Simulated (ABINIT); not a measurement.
# MnPt (P4/mmm) in ABINIT: further runs, part 2 of 2

ABINIT 10.8.3 (patched build). The steps go on from the part before.

### Step 3. Hund's J by linear response, LDA+U, collinear spin, ferromagnetic start

File run.abi:

```
# Datasets
ndtset 4

# Pseudopotentials
pp_dirpath "./"
pseudos "Mn.LDA_PW-JTH.xml, Pt.LDA_PW-JTH.xml"

# Structure
acell 2.83 2.83 3.66 Angstrom
rprim
     1.0000000000     0.0000000000     0.0000000000
     0.0000000000     1.0000000000     0.0000000000
     0.0000000000     0.0000000000     1.0000000000
ntypat 2
znucl 25 78
natom 2
typat 1 2
xred
            0.0            0.0            0.0
            1/2            1/2            1/2

# Plane-wave basis
ecut 22.0
pawecutdg 44.0

# k points
kptopt 2
ngkpt 4 4 4
nshiftk 1
shiftk 0.0 0.0 0.0

# Exchange and correlation
ixc 7

# Bands and occupations
nband 18
occopt 6
tsmear 0.1 eV

# Spin
nsppol 2
spinat
     0.0000000000     0.0000000000     4.0000000000
     0.0000000000     0.0000000000     0.0000000000
nsym 1

# DFT+U
usepawu 1
lpawu 2 -1
upawu 0.0 0.0 eV
jpawu 0.0 0.0 eV
dmatpuopt 1

# SCF cycle
nstep 120
tolvrs 1.0e-9

# Output
prteig 0
prtebands 0
prtden 0
prtwf 0

# Linear response
irdwfk 1
macro_uj 4
pawujat 1
pawujv1 -0.15 eV
pawujv2 -0.05 eV
pawujv3 0.05 eV
pawujv4 0.15 eV
```

File gs.abi:

```
# Pseudopotentials
pp_dirpath "./"
pseudos "Mn.LDA_PW-JTH.xml, Pt.LDA_PW-JTH.xml"

# Structure
acell 2.83 2.83 3.66 Angstrom
rprim
     1.0000000000     0.0000000000     0.0000000000
     0.0000000000     1.0000000000     0.0000000000
     0.0000000000     0.0000000000     1.0000000000
ntypat 2
znucl 25 78
natom 2
typat 1 2
xred
            0.0            0.0            0.0
            1/2            1/2            1/2

# Plane-wave basis
ecut 22.0
pawecutdg 44.0

# k points
kptopt 2
ngkpt 4 4 4
nshiftk 1
shiftk 0.0 0.0 0.0

# Exchange and correlation
ixc 7

# Bands and occupations
nband 18
occopt 6
tsmear 0.1 eV

# Spin
nsppol 2
spinat
     0.0000000000     0.0000000000     4.0000000000
     0.0000000000     0.0000000000     0.0000000000
nsym 1

# DFT+U
usepawu 1
lpawu 2 -1
upawu 0.0 0.0 eV
jpawu 0.0 0.0 eV
dmatpuopt 1

# SCF cycle
nstep 120
tolvrs 1.0e-9

# Output
prteig 0
prtebands 0
prtden 0
```

Potentials or basis: JTH PAW LDA v2.0.

The run is started by

```sh
$ abinit gs.abi > log 2>&1
$ ln -s gso_WFK runi_DS1_WFK
$ ln -s gso_WFK runi_DS2_WFK
$ ln -s gso_WFK runi_DS3_WFK
$ ln -s gso_WFK runi_DS4_WFK
$ abinit run.abi > log 2>&1
$ lruj runo_DS1_LRUJ.nc runo_DS2_LRUJ.nc runo_DS3_LRUJ.nc runo_DS4_LRUJ.nc > lruj.log 2>&1
```

run.abo:

```text
.Version 10.8.3 of ABINIT
 DATASET    1 : space group P1 (#  1); Bravais aP (primitive triclinic)
================================================================================
 Values of the parameters that define the memory need for DATASET  1.
     intxc =       0    ionmov =       0      iscf =      17    lmnmax =      18
     lnmax =       6     mgfft =      30  mpssoang =       3    mqgrid =    3001
     natom =       2  nloc_mem =       2    nspden =       2   nspinor =       1
    nsppol =       2      nsym =       1    n1xccc =       1    ntypat =       2
    occopt =       6   xclevel =       1
       mpw =         984          nfft =       17280          nkpt =          36
 PAW method is used; the additional fine FFT grid is defined by:
   mgfftf=        45    nfftf =     46080
================================================================================
================================================================================
[... 29 lines left out ...]
 DATASET    4 : space group P1 (#  1); Bravais aP (primitive triclinic)
================================================================================
 Values of the parameters that define the memory need for DATASET  4.
     intxc =       0    ionmov =       0      iscf =      17    lmnmax =      18
     lnmax =       6     mgfft =      30  mpssoang =       3    mqgrid =    3001
     natom =       2  nloc_mem =       2    nspden =       2   nspinor =       1
    nsppol =       2      nsym =       1    n1xccc =       1    ntypat =       2
    occopt =       6   xclevel =       1
       mpw =         984          nfft =       17280          nkpt =          36
 PAW method is used; the additional fine FFT grid is defined by:
   mgfftf=        45    nfftf =     46080
================================================================================
================================================================================

--------------------------------------------------------------------------------
------------- Echo of variables that govern the present computation ------------
--------------------------------------------------------------------------------
 -outvars: echo values of preprocessed input variables --------
            acell      5.3479249363E+00  5.3479249363E+00  6.9163976208E+00 Bohr
              amu      5.49380500E+01  1.95080000E+02
         atvshift1      -0.00551   -0.00551   -0.00551   -0.00551   -0.00551
                         0.00551    0.00551    0.00551    0.00551    0.00551
                         0.00000    0.00000    0.00000    0.00000    0.00000
                         0.00000    0.00000    0.00000    0.00000    0.00000
[... 109 lines left out ...]
 Radius for shape functions =  1.80270168
 Compensation charge density is not taken into account in XC energy/potential

- pspini: atom type   2  psp file is ./Pt.LDA_PW-JTH.xml
 Pseudopotential format is: paw10
 basis_size (lnmax)=  6 (lmn_size= 18), orbitals=   0   0   1   1   2   2
 Spheres core radius: rc_sph= 2.51621648
 Shapefunction is SIN type: shapef(r)=[sin(pi*r/rshp)/(pi*r/rshp)]**2
 Radius for shape functions =  2.25451594
 Compensation charge density is not taken into account in XC energy/potential

   1.49904581E+03                                ecore*ucvol(ha*bohr**3)
--------------------------------------------------------------------------------

-inwffil : will read wavefunctions from disk file runi_DS1_WFK

 ******************************************
 DFT+U Method used: FLL
 ******************************************
[... 1046 lines left out ...]
-Cartesian components of stress tensor (GPa)         [Pressure= -1.4118E+01 GPa]
- sigma(1 1)=  1.42345933E+01  sigma(3 2)= -6.19489868E-08
- sigma(2 2)=  1.42345928E+01  sigma(3 1)= -9.77799262E-09
- sigma(3 3)=  1.38838940E+01  sigma(2 1)= -3.23246949E-07

== END DATASET(S) ==============================================================
================================================================================

 -outvars: echo values of variables after computation  --------
            acell      5.3479249363E+00  5.3479249363E+00  6.9163976208E+00 Bohr
           etotal1    -1.3214047311E+02
           etotal2    -1.3212975681E+02
           etotal3    -1.3211927400E+02
           etotal4    -1.3210899105E+02
            fcart1     7.9219553292E-10 -6.9750373086E-10 -2.4876144842E-10
                      -7.9219553292E-10  6.9750373086E-10  2.4876144842E-10
            fcart2     3.8579980346E-11 -4.8036906200E-10 -7.2960115476E-11
                      -3.8579980346E-11  4.8036906200E-10  7.2960115476E-11
            fcart3    -2.2465430025E-09 -1.2710460558E-09 -5.3076741041E-10
                       2.2465430025E-09  1.2710460558E-09  5.3076741041E-10
            fcart4     1.5870342532E-09 -3.6255447017E-09 -2.5412993052E-10
                      -1.5870342532E-09  3.6255447017E-09  2.5412993052E-10
           strten1     3.9191109190E-04  3.9191106733E-04  2.9361740328E-04
                       7.5005171332E-12  9.0533196954E-12  1.4033518926E-11
           strten2     4.4388154249E-04  4.4388155517E-04  3.7274509210E-04
                      -3.1329571664E-12 -1.5010961639E-12  5.6540694223E-12
           strten3     4.6987526700E-04  4.6987526201E-04  4.1389533454E-04
                       1.7368596799E-12  3.3885566092E-12  1.4525228376E-12
           strten4     4.8382399333E-04  4.8382397456E-04  4.7190396596E-04
                      -2.1056032639E-12 -3.3234721396E-13 -1.0986940472E-11
           xangst      0.0000000000E+00  0.0000000000E+00  0.0000000000E+00
                       1.4150000000E+00  1.4150000000E+00  1.8300000000E+00
             xred      0.0000000000E+00  0.0000000000E+00  0.0000000000E+00
                       5.0000000000E-01  5.0000000000E-01  5.0000000000E-01
 Calculation completed.
```

lruj.log:

```text
.Version 10.8.3 of LRUJ
--------------------------------------------------------|---------------------------------------
 Linear:        -0.4526759    -0.6034613     0.5519790  |    0.0035100    0.0101077    0.0326156
 Quadratic:     -0.4526759    -0.6034613     0.5519790  |    0.0024290    0.0038894    0.0159556
 Cubic:         -0.3801414    -0.4912645     0.5950369  |    0.0005161    0.0012839    0.0064076
*************************************************************************************************
*************************************************************************************************
```

What came out:

| Item | Value |
| --- | --- |
| Free energy | -3595.2906 eV |
| Band gap on the k mesh | none (metal or under the smearing width) |
| Net moment | 4.05 μB per cell |
| Site moments | Mn +3.43; Pt +0.43 μB |
| Hund's J from linear response | 0.55 eV |

Eigenvalues of the final occupation matrices:
```
  site  spin  trace               eigenvalues
atom 1     1   3.39  0.65 0.65 0.67 0.71 0.71
atom 1     2   0.54  0.05 0.08 0.10 0.16 0.16
```

Caveat: the k mesh is coarse (spacing up to 0.56 Å⁻¹), so the values aren't converged; the shifted atom has its images in every cell, so this scalar value isn't converged in cell size and belongs to these projectors alone; the cutoff is too short for stress, so the log's stress isn't used; the U is typed as a test and isn't derived for this compound. The state reached can hang on the start; a lower one may exist.
